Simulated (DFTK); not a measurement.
Crystal: CsBr.

```xyz
2
Lattice="0.0000 3.6610 3.6610 3.6610 0.0000 3.6610 3.6610 3.6610 0.0000" Properties=species:S:1:pos:R:3 pbc="T T T"
Cs    0.0000    0.0000    0.0000
Br    3.6610    3.6610    3.6610
```

The cell comes from a database or a generator and needn't be the stable form of this composition.

- Program: DFTK 0.8.2
- Task: single point
- Functional: PBE
- Potentials or basis: dojo.nc.sr.pbe.v0_4_1.standard.upf (PBE)
- Cutoff: 789 eV
- k mesh: 6 × 6 × 6
- Occupations: fermi-dirac, width 0.05 eV
- Spin: no spin polarisation

On this cell: pressure 0.3 GPa; largest force zero by symmetry; band gap on the k mesh 4.34 eV, direct.

The same run follows on a disturbed copy (atoms moved at random, drawn with an rms of 0.05 Å):

```
CELL_PARAMETERS angstrom
0.00000 3.66104 3.66104
3.66104 0.00000 3.66104
3.66104 3.66104 0.00000
ATOMIC_POSITIONS crystal
Cs 0.99649 0.00146 0.00411
Br 0.50050 0.49809 0.49898
```

Q: What changes?

A: The energy moves by +0.2 meV/atom; pressure 0.3 GPa; largest force 0.027 eV/Å; band gap on the k mesh 4.34 eV, direct.

Forces in eV/Å, atoms in the order of the input:
```
Cs  -0.027 -0.004  0.002
Br   0.027  0.004 -0.002
```

Caveats: spin-orbit coupling is left out, which moves the levels of the heavy elements.

Time and hardware: of two timed runs behind this (PBE single point; inputs of 2 atoms), the shorter took 1.8 min of wall time and the longer 13 min, on one thread of Intel Xeon 6975P-C (Granite Rapids). Launch command: `julia --threads=1 run.jl`. The hosts were shared, so the times are rough.
